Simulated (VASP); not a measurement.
PbO (Litharge):

```
CELL_PARAMETERS angstrom
3.99000 0.00000 0.00000
0.00000 3.99000 0.00000
0.00000 0.00000 5.01000
ATOMIC_POSITIONS crystal
Pb 0.50000 0.00000 0.76000
Pb 0.00000 0.50000 0.24000
O 0.50000 0.50000 0.00000
O 0.00000 0.00000 0.00000
```

Base run:

* Program: VASP 6.6.1
* Functional: HSE(alpha, omega)
* Potentials or basis: VASP PAW PBE potentials, release 64 (Pb_d, O)
* Cutoff: 520 eV
* k mesh: 4 × 4 × 3
* Occupations: fermi-dirac, width 0.05 eV
* Spin: no spin polarisation

Its results: band gap on the k mesh 2.57 eV, indirect (least direct gap 4.25 eV); pressure -4.2 GPa; largest force 1.152 eV/Å.

Q: After a change of settings the same cell gave: band gap on the k mesh 1.29 eV, indirect (least direct gap 2.32 eV); pressure 2.3 GPa; largest force 0.102 eV/Å. Which change was it?
A. share of exact exchange from 0.5 to 0.05
B. share of exact exchange from 0.5 to 0.3
C. share of exact exchange from 0.5 to 0.25
D. share of exact exchange from 0.5 to 0.4

A: A.

Caveats: the PAW data sets were made with another functional, which shifts forces and pressure a little; spin-orbit coupling is left out, which as a rule narrows the gap of such compounds by several tenths of an eV; an odd mesh through Γ misses points on the zone boundary, where band edges often lie.

Cost: 8 timed runs behind this (HSE(alpha single point; inputs of 4 atoms) needed 7.4 to 9 min of wall time each (median 8.7 min), on one MPI rank of Intel Xeon 6975P-C (Granite Rapids). Launch command: `mpirun -np 1 vasp_std > vasp.out`. The hosts were shared with other jobs, which can slow a run.
